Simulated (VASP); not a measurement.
# Te2W in VASP: further runs, part 2 of 2

VASP 6.6.1. The steps go on from the part before.

### Step 4. Single point, RPBE

Input file INCAR:

```
SYSTEM = Te2W
PREC = Accurate
ENCUT = 520
EDIFF = 1E-7
ISMEAR = -1
SIGMA = 0.052
LREAL = .FALSE.
LASPH = .TRUE.
NELM = 60
ALGO = Fast
ISIF = 2
LWAVE = .FALSE.
LCHARG = .FALSE.
GGA = RP
NBANDS = 20
```

Input file KPOINTS:

```
Automatic mesh
0
G
  6 6 1
  0 0 0
```

Input file POSCAR:

```
Te2W
1.0
    3.5605951590      0.0000000000      0.0000000000
   -1.7802975795      3.0835658603      0.0000000000
    0.0000000000      0.0000000000     17.3823901800
Te W
2 1
Direct
    0.3333333333      0.6666666667      0.8968331300
    0.3333333333      0.6666666667      0.1031668700
    0.0000000000      0.0000000000      0.0000000000
```

Potentials or basis: VASP PAW PBE potentials, release 64 (Te, W_sv).

Run with:

```console
> cat potpaw_PBE.64/Te/POTCAR potpaw_PBE.64/W_sv/POTCAR > POTCAR
> mpirun -np 1 vasp_std > vasp.out
```

OUTCAR:

```text
SYSTEM = Te2W
   PREC = Accurate
   ENCUT = 520
   EDIFF = 1E-7
   ISMEAR = -1
   LREAL = .FALSE.
   LASPH = .TRUE.
   NELM = 60
   ISIF = 2
   GGA = RP

 ion  position               nearest neighbor table
   1  0.333  0.667  0.897-   3 2.73   3 2.73   3 2.73   2 3.59
   2  0.333  0.667  0.103-   3 2.73   3 2.73   3 2.73   1 3.59
   3  0.000  0.000  0.000-   1 2.73   2 2.73   1 2.73   2 2.73   1 2.73   2 2.73

  LATTYP: Found a hexagonal cell.
 ALAT       =     3.5605951590
 C/A-ratio  =     4.8818777209

  Lattice vectors:

 A1 = (   3.5605951590,   0.0000000000,   0.0000000000)
 A2 = (  -1.7802975795,   3.0835658603,   0.0000000000)
 A3 = (   0.0000000000,   0.0000000000,  17.3823901800)

Analysis of symmetry for initial positions (statically):
=====================================================================
 Subroutine PRICEL returns:
 Original cell was already a primitive cell.

 Routine SETGRP: Setting up the symmetry group for a
 hexagonal supercell.

 Subroutine GETGRP returns: Found 12 space group operations
 (whereof 12 operations were pure point group operations)
 out of a pool of 24 trial point group operations.

The static configuration has the point symmetry D_3h.

Analysis of symmetry for dynamics (positions and initial velocities):
=====================================================================
 Subroutine PRICEL returns:
 Original cell was already a primitive cell.

 Routine SETGRP: Setting up the symmetry group for a
 hexagonal supercell.

 Subroutine GETGRP returns: Found 12 space group operations
 (whereof 12 operations were pure point group operations)
 out of a pool of 24 trial point group operations.

The dynamic configuration has the point symmetry D_3h.

 Subroutine INISYM returns: Found 12 space group operations
 (whereof 12 operations are pure point group operations),
 and found     1 'primitive' translations

----------------------------------------------------------------------------------------

[... 96 lines left out ...]
     AMIX_MAG =   1.60;   BMIX_MAG =  1.00
  volume/ion in A,a.u.               =      63.62       429.30
  Fermi-wavevector in a.u.,A,eV,Ry     =   0.842372  1.591853  9.654577  0.709591
  Thomas-Fermi vector in A             =   1.957068
   LORBIT       =      0    0 simple, 1 ext, 2 COOP (PROOUT), +10 PAW based schemes
   GGA     = RP    functional components
   LHFCALC =     F    Hartree Fock is set to
   AEXX    =    0.0000 exact exchange contribution
   IVDW    =     0    specifies the selected vdW correction
   LEPSILON=     F    determine dielectric tensor
   LRPA    =     F    only Hartree local field effects (RPA)
 non-spin polarized calculation
 RMM-DIIS sequential band-by-band and
  energy-cutoff  :      520.00
  volume of cell :      190.85
 maximum number of plane-waves:      5177
 NGX is ok and might be reduce to    28
   NGX = 13   NGY = 13   NGZ = 65

 number of electron      25.9999999 magnetization

 Free energy of the ion-electron system (eV)
  ---------------------------------------------------
  ext. energy  EPLUGINS =         0.00000000
  ---------------------------------------------------
  free energy    TOTEN  =       -18.22574310 eV

  energy without entropy =      -18.22573596  energy(sigma->0) =      -18.22573953

 E-fermi :   0.8601     XC(G=0):  -4.8022

 val. band max:        0.3521001249   @ k =   0.3333   0.3333   0.0000
 cond. band min:       1.3681232502   @ k =   0.3333   0.3333   0.0000
 fundamental gap:      1.0160231253
 Fermi energy:         0.8601270645

 k-point     1 :       0.0000    0.0000    0.0000
  band No.  band energies     occupation
      1     -73.6216      2.00000
      2     -37.8254      2.00000
      3     -37.8025      2.00000
      4     -37.8025      2.00000
      5     -12.6624      2.00000
      6     -11.4327      2.00000
[... 150 lines left out ...]
     19       5.2666      0.00000
     20       7.4842      0.00000

------------------------ aborting loop because EDIFF is reached ----------------------------------------

  FORCE on cell =-STRESS in cart. coord.  units (eV):
  Direction    XX          YY          ZZ          XY          YZ          ZX
  --------------------------------------------------------------------------------------
  -------------------------------------------------------------------------------------
  Total        1.2484534      1.2484534      1.7208506      0.0000000      0.0000000     -0.0000000
  in kB       10.4808765     10.4808765     14.4466928      0.0000000      0.0000000     -0.0000000
  external PRESSURE =      11.8028153 kB  Pullay stress =       0.0000000 kB

 VOLUME and BASIS-vectors are now :
 -----------------------------------------------------------------------------
  energy-cutoff  :      520.00
  volume of cell :      190.85
      direct lattice vectors                 reciprocal lattice vectors
     3.560595159  0.000000000  0.000000000     0.280851924  0.162149934  0.000000000
    -1.780297580  3.083565860  0.000000000     0.000000000  0.324299868  0.000000000
     0.000000000  0.000000000 17.382390180     0.000000000  0.000000000  0.057529488

 POSITION                                       TOTAL-FORCE (eV/Angst)
 -----------------------------------------------------------------------------------
     -0.00000      2.05571     15.58910         0.000000     -0.000000     -0.483704
     -0.00000      2.05571      1.79329         0.000000     -0.000000      0.483704
      0.00000      0.00000      0.00000        -0.000000      0.000000      0.000000
 -----------------------------------------------------------------------------------
    total drift:                                0.000000     -0.000000     -0.000000

  FREE ENERGIE OF THE ION-ELECTRON SYSTEM (eV)
  ---------------------------------------------------
  free  energy   TOTEN  =       -18.2257431000 eV

  energy  without entropy=      -18.2257359649  energy(sigma->0) =      -18.22573953
```

Run time: 72 s. Hardware: 1 thread of Intel Xeon Platinum 8488C (Sapphire Rapids), shared host; peak memory 0.32 GiB.

What came out:

```yaml
Free_energy: -18.2257 eV
Largest_force: 0.484 eV/Å
Band_gap_on_the_k_mesh: 1.02 eV, direct
```

Forces in eV/Å, atoms in the order of the input:
```
Te   0.000  0.000 -0.484
Te   0.000  0.000  0.484
W    0.000  0.000  0.000
```

Caveat: the PAW data sets were made with another functional, which shifts forces and pressure a little; spin-orbit coupling is left out, which moves the levels of the heavy elements.
